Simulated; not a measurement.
**HfZn₂**

```
Hf Zn
1.0
     0.00000    3.66000    3.66000
     3.66000    0.00000    3.66000
     3.66000    3.66000    0.00000
Hf Zn
2 4
Direct
  0.50000 0.50000 0.50000
  0.75000 0.75000 0.75000
  0.12500 0.12500 0.12500
  0.62500 0.12500 0.12500
  0.12500 0.12500 0.62500
  0.12500 0.62500 0.12500
```

Atoms are numbered in the order listed.

The cell is COD entry 7221109, as deposited and not checked against the literature; nothing was relaxed.

No spin–orbit coupling, which matters for the heavy atoms here.

Methods: DFT, PBE, all-electron LAPW, scalar-relativistic; DFT, PBE, PAW with the program's default frozen-core files, scalar-relativistic.

For LAPW: a Γ-centred 7×7×7 k mesh, Fermi–Dirac smearing of 0.05 eV, basis error target 0.5 meV/atom, no spin polarisation. PAW takes a cutoff of 420 eV at this cell. The runs share mesh, smearing and spin set-up. Values come from LAPW unless marked.

| Property | Result |
| --- | --- |
| Density of states at the Fermi level (0.2 eV bin) | 7.99 states/eV per cell |
| Band gap | none: bands cross the Fermi level, a metal |
| Volume per atom | 16.34 Å³ |

Problem. Predict this quantity. Bader charges (from the PAW run).

Solution. Hf1 +1.00, Zn3 -0.50 e.

Problem. Pressure at this cell: what does the calculation give?

Solution. 1.34 GPa.

Problem. Löwdin charges (with 2.09 e of the cell spilling out of the atomic basis, so their sizes and signs hang on that basis): what does the calculation give?

Solution. Hf1 -0.72, Zn3 0.88 e.

Of two timed runs behind this (inputs of 6 atoms), the shorter needed 23 s of wall time and the longer 56 s, on 2 threads (processor not recorded). The program was a development build.
